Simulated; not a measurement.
Input and command of a plane-wave DFT calculation:

```yaml
crystal:
  lattice:
    - [3.83226895, 0.0, 0.0]
    - [0.0, 3.83226895, 0.0]
    - [0.0, 0.0, 5.44665878]
  atoms:
    - { symbol: "Y", position: [0.5, 0.0, 0.71147552] }
    - { symbol: "Y", position: [0.0, 0.5, 0.28852448] }
    - { symbol: O, position: [0.0, 0.0, 0.5] }
    - { symbol: O, position: [0.5, 0.5, 0.5] }
    - { symbol: F, position: [0.5, 0.5, 0.0] }
    - { symbol: F, position: [0.0, 0.0, 0.0] }
basis:
  ecutwfc: 420
kpoints:
  mp_grid: { grid: [6, 6, 4] }
hamiltonian:
  xc: pbe
scf:
  occupations: { method: methfessel_paxton, width: 0.27 }
output:
  forces: true
  stress: true
  eigenvalues: true
```

```bash
dft run input.yaml --threads 1 --pin off --max-ram 2560MiB --backend cpu --events-out ev --progress --plain --runs-dir out
```

Processor: Intel(R) Xeon(R) Processor @ 2.70GHz, 1 thread, on a host shared with other jobs.

Question: How long does it run, and how much memory does it take?

Answer: About 4.5 s on 1 thread of Intel(R) Xeon(R) Processor @ 2.70GHz, on a shared host, peak memory 0.38 GiB. It solves 30 bands at 30 k points (the mesh reduced by the symmetry that the task leaves, which can be less than the crystal's) with about 1539 plane waves, in 7 SCF iterations.
